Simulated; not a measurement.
**SnS2: stress in a strained cell**

Aim: deform SnS2 (equal xx and yy strain of -1 %) and compute stress, forces and field gradients with LAPW, PAW and all-electron datasets made for the crystal.

Program: an electronic-structure code. Level of theory: DFT LDA, scalar-relativistic. These are calculated values, not measurements.

## (1) Starting point

Symmetry: P-3m1, No. 164, trigonal system. Conventional cell: a = 3.598 Å, b = 3.598 Å, c = 5.494 Å, α = 90.00°, β = 90.00°, γ = 120.00°. Sn (site symmetry -3m) has 6 S at 2.53 Å in its first shell of neighbours. Around S (site symmetry 3m) lie 3 Sn at 2.53 Å.

As a file:

```cif
data_structure
_symmetry_space_group_name_H-M 'P-3m1'
_symmetry_Int_Tables_number 164
_cell_length_a 3.5983
_cell_length_b 3.5983
_cell_length_c 5.4940
_cell_angle_alpha 90.000
_cell_angle_beta 90.000
_cell_angle_gamma 120.000
_cell_volume 61.60
loop_
_atom_site_label
_atom_site_type_symbol
_atom_site_symmetry_multiplicity
_atom_site_Wyckoff_symbol
_atom_site_fract_x
_atom_site_fract_y
_atom_site_fract_z
_atom_site_occupancy
Sn1 Sn 1 a 0.00000 0.00000 0.00000 1
S1 S 2 d 0.66667 0.33333 0.26390 1
```

The file gives the conventional cell by its symmetry; the runs use the cell typed in the input.

Atoms are numbered in the order of the input: Sn1, S2, S3.

## (2) The deformed structure

Space group P-3m1 before, P-3m1 after.

## (3) All-electron LAPW

File input.yaml:

```yaml
crystal:
  lattice:
    - [3.5623173385, 0.0, 0.0]
    - [-1.7811586692, 3.0850573114, 0.0]
    - [0.0, 0.0, 5.494]
  atoms:
    - { symbol: Sn, position: [0.0, 0.0, 0.0] }
    - { symbol: S, position: [0.6666666667, 0.3333333333, 0.2639] }
    - { symbol: S, position: [0.3333333333, 0.6666666667, 0.7361] }
kpoints:
  mp_grid: { grid: [8, 8, 5] }
  band_path:
    path:
      - [0.0, 0.0, 0.0]
      - [0.5, 0.0, 0.0]
      - [0.3333333333, 0.3333333333, 0.0]
      - [0.0, 0.0, 0.0]
      - [0.0, 0.0, 0.5]
      - [0.5, 0.0, 0.5]
      - [0.3333333333, 0.3333333333, 0.5]
      - [0.0, 0.0, 0.5]
      - [0.5, 0.0, 0.5]
    npoints: 5
scf:
  occupations: { method: fermi_dirac, width: 0.01 }
hamiltonian:
  xc: lda
  pseudopotentials: { kind: all_electron, lapw: { basis_error: 0.001 } }
output:
  forces: true
  stress: true
  eigenvalues: true
```

Run with:

```console
> dft run input.yaml --threads 1 --pin off --max-ram 4096MiB --backend cpu --events-out ev --progress --plain --runs-dir out
```

## (4) PAW on the default files

File input.yaml:

```yaml
crystal:
  lattice:
    - [3.5623173385, 0.0, 0.0]
    - [-1.7811586692, 3.0850573114, 0.0]
    - [0.0, 0.0, 5.494]
  atoms:
    - { symbol: Sn, position: [0.0, 0.0, 0.0] }
    - { symbol: S, position: [0.6666666667, 0.3333333333, 0.2639] }
    - { symbol: S, position: [0.3333333333, 0.6666666667, 0.7361] }
kpoints:
  mp_grid: { grid: [8, 8, 5] }
scf:
  occupations: { method: fermi_dirac, width: 0.01 }
hamiltonian:
  xc: lda
  pseudopotentials: { kind: paw }
output:
  forces: true
  stress: true
  eigenvalues: true
  efg: { contact_densities: true }
  write_density: true
  write_potential: true
  elf: true
  volumetric_format: npy
```

## (5) All-electron PAW on datasets made for the crystal

Edit input.yaml of step 4 so:

```diff
@@ -15,3 +15,3 @@
   xc: lda
-  pseudopotentials: { kind: paw }
+  pseudopotentials: { kind: all_electron, datasets: crystal }
 output:
@@ -21,5 +21 @@
   efg: { contact_densities: true }
-  write_density: true
-  write_potential: true
-  elf: true
-  volumetric_format: npy
```

(Steps that only read results are left out.)

What does the calculation give? Wanted: pressure; largest shear or deviatoric stress.

The runs gave:

```
                                 quantity                                           value
                                 pressure  LAPW 5.74, PAW 5.75, crystal datasets 5.74 GPa
largest shear or deviatoric stress (LAPW)                                        0.42 GPa
```

**Reading.** The largest part of the stress beyond the pressure is 0.42 GPa in size, in the zz component; the atoms are carried along and not relaxed. No run of the undeformed cell stands beside it, so pressure and stress hold what the given cell had before the change, as far as its symmetry allows. PAW: stress within 0.01 GPa of LAPW, forces within 2 meV/Å. Crystal datasets: stress within 0.01 GPa of LAPW, forces within 1 meV/Å.

Run times: 3 timed runs behind this (inputs of 3 atoms) took 4.9 to 22 s of wall time each, on one thread of Arm Neoverse V1. The hosts were shared with other jobs. The program was a development build.
